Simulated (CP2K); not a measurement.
Runs of CP2K 2026.2 on In2Au. It takes space group Fm-3m (No. 225, cubic). The conventional cell has a = 6.502 Å, b = 6.502 Å, c = 6.502 Å, α = 90.00°, β = 90.00°, γ = 90.00°. Au (site symmetry m-3m) has 8 In at 2.82 Å as nearest neighbours. Around In (site symmetry -43m) lie 4 Au at 2.82 Å. 

```csv
task,level,potentials or basis,cell,smearing,EPS_DEFAULT,NGRIDS,points a segment of the path (NPOINTS),bands added on the path,gap on the mesh (eV),pressure (GPa)
band structure,LDA,"GTH_POTENTIALS Au GTH-PADE-q11, In GTH-PADE-q13; TZVP-MOLOPT-PBE-GTH basis",as given,fermi-dirac 0.0259 eV,1.0E-9,4,6,4,none,(a)
single point,PBEsol,"POTENTIAL_UZH Au GTH-PBE-q11, In GTH-PBE-q13; TZVP-MOLOPT-PBE-GTH basis",as given,fermi-dirac 0.05 eV,1.0E-10,4,-,-,none,3.1
single point,PBEsol,"POTENTIAL_UZH Au GTH-PBE-q11, In GTH-PBE-q13; TZVP-MOLOPT-PBE-GTH basis","atoms moved at random, drawn with an rms of 0.05 Å",fermi-dirac 0.05 eV,1.0E-10,5,-,-,none,3.5
band structure,PBEsol,"POTENTIAL_UZH Au GTH-PBE-q11, In GTH-PBE-q13; TZVP-MOLOPT-PBE-GTH basis",as given,fermi-dirac 0.1 eV,1.0E-9,5,6,6,none,3.2
```

Alike in all rows: no spin polarisation; k mesh 7 × 7 × 7.

Q: Fill in the values left out.

A: (a) 0.5.

Caveats: the basis of atomic orbitals isn't converged, which shifts pressures, moduli and gaps; the potentials were made for another functional, which shifts forces and pressure (some runs); spin-orbit coupling is left out, which moves the levels of the heavy elements (some runs).

A k mesh can miss the band edges, and the runs leave out spin-orbit coupling on Au, In.

A gap of «none» marks a metal or a gap under the smearing width.

Wall time of the runs with 3 atoms in the input: PBEsol band structure, 2.2 min; LDA band structure, 2.3 min; PBEsol single point (2 runs), 2.8 to 3.5 min each. They ran on one thread of Arm Neoverse V1. Launch command of the longest: `OMP_NUM_THREADS=1 cp2k.psmp -i in2au_scf.inp -o in2au_scf.out`. The times give a sense of scale, and aren't a controlled comparison. The hosts were shared with other jobs.
